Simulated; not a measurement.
# MnHg: course of a relaxation

Method: DFT PBE, scalar-relativistic, plane waves, PAW. Run with 420 eV cutoff, 14×14×14 k-mesh, Gaussian smearing of 0.10 eV, collinear spin.

What was changed: relaxed at 50 GPa.

Spin-orbit coupling is left out, which matters for the bands and energies of heavy elements.

Other phases may be more stable at this pressure.

Command:

```bash
dft run input.yaml --threads 1 --pin off --max-ram 2560MiB --backend cpu --events-out ev --progress --plain --runs-dir out
```

Input:

```yaml
crystal:
  lattice:
    - [3.0184205263, 0.0, 0.0]
    - [0.0, 3.0184205263, 0.0]
    - [0.0, 0.0, 3.0184205263]
  atoms:
    - { symbol: Mn, position: [0.5, 0.5, 0.5], spin: 3.59 }
    - { symbol: Hg, position: [0.0, 0.0, 0.0] }
basis:
  ecutwfc: 420
kpoints:
  mp_grid: { grid: [14, 14, 14] }
hamiltonian:
  xc: pbe
scf:
  occupations: { method: gaussian, width: 0.1 }
output:
  forces: true
  stress: true
  eigenvalues: true
  populations: true
magnetization:
  spin_polarized: true
relax:
  adjacent_minimum: "off"
  f_tol: 0.008
  max_steps: 50
  cell: { stress_tol: 0.08, p_target: 50.0 }
```

F is the free energy. Steps run on the plane waves of an earlier cell, but the last one, and at times one on the way, on a freshly chosen basis, so a repeated geometry can differ a little in energy. The relaxation lowers the enthalpy F + PV at the target pressure, so F itself can rise.

Steps:

```
step F − F(1) (eV) largest force component (eV/Å) V (Å³/atom) P (GPa)
   1         0.0000                           0.000       13.750    42.26
   2         0.4264                           0.000       13.055    56.82
   3         0.2166                           0.000       13.372    49.76
   4         0.2237                           0.000       13.361    49.99
   5         0.2242                           0.000       13.361    50.00
```

Relaxed structure:

```cif
data_structure
_symmetry_space_group_name_H-M 'P 1'
_symmetry_Int_Tables_number 1
_cell_length_a 2.9896
_cell_length_b 2.9896
_cell_length_c 2.9896
_cell_angle_alpha 90.000
_cell_angle_beta 90.000
_cell_angle_gamma 90.000
_cell_volume 26.72
loop_
_atom_site_label
_atom_site_type_symbol
_atom_site_fract_x
_atom_site_fract_y
_atom_site_fract_z
_atom_site_occupancy
Mn1 Mn 0.50000 0.50000 0.50000 1
Hg1 Hg 0.00000 0.00000 0.00000 1
```

Symmetry: Pm-3m, No. 221, cubic system. Conventional cell: a = 2.990 Å, b = 2.990 Å, c = 2.990 Å, α = 90.00°, β = 90.00°, γ = 90.00°. Mn (site symmetry m-3m) has 8 Hg at 2.59 Å as nearest neighbours. Hg (site symmetry m-3m) has 8 Mn at 2.59 Å as nearest neighbours.

The run converged. Time: 62 s on 1 thread of Arm Neoverse V1, on a shared host, peak memory 0.42 GiB.